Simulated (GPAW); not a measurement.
## YN: single point with PBE0

YN:

```
Y N
1.0
     0.00000    2.64799    2.64799
     2.64799    0.00000    2.64799
     2.64799    2.64799    0.00000
Y N
1 1
Cartesian
  0.0000 0.0000 0.0000
  1.3240 1.3240 1.3240
```

The cell comes from a database or a generator and needn't be the stable form of this composition.

```json
{
  "Program": "GPAW 26.7.0",
  "Task": "single point",
  "Functional": "PBE0",
  "Potentials or basis": "GPAW PAW data sets (gpaw-data 1.2.1)",
  "Cutoff": "600 eV",
  "Basis": "pw",
  "k mesh": "6 × 6 × 6",
  "Occupations": "fermi-dirac, width 0.05 eV",
  "Spin": "no spin polarisation",
  "Maxiter": "60",
  "Ranks": "8"
}
```

```json
{
 "Band gap on the k mesh": "3.68 eV, indirect (least direct gap 3.97 eV)"
}
```

Levels at points of the mesh, in eV from the valence-band top:
| k point | band 4 | band 5 | band 6 | band 7 | band 8 | band 9 | band 10 |
| --- | --- | --- | --- | --- | --- | --- | --- |
| (0.00, 0.00, 0.00) | -21.55 | -13.20 | -1.60 | -1.60 | -1.60 | 3.68 | 7.60 |
| (0.50, 0.50, 0.00) | -21.76 | -12.08 | -2.73 | -0.03 | -0.03 | 4.04 | 7.23 |
| (0.50, 0.50, 0.50) | -21.63 | -12.36 | -1.69 | -1.06 | -1.06 | 6.30 | 7.88 |

It took 50 min on 8 MPI ranks on AMD EPYC 7B13 (Zen 3), on a shared host, peak memory 0.27 GiB a rank.

 A k mesh can miss the band edges.
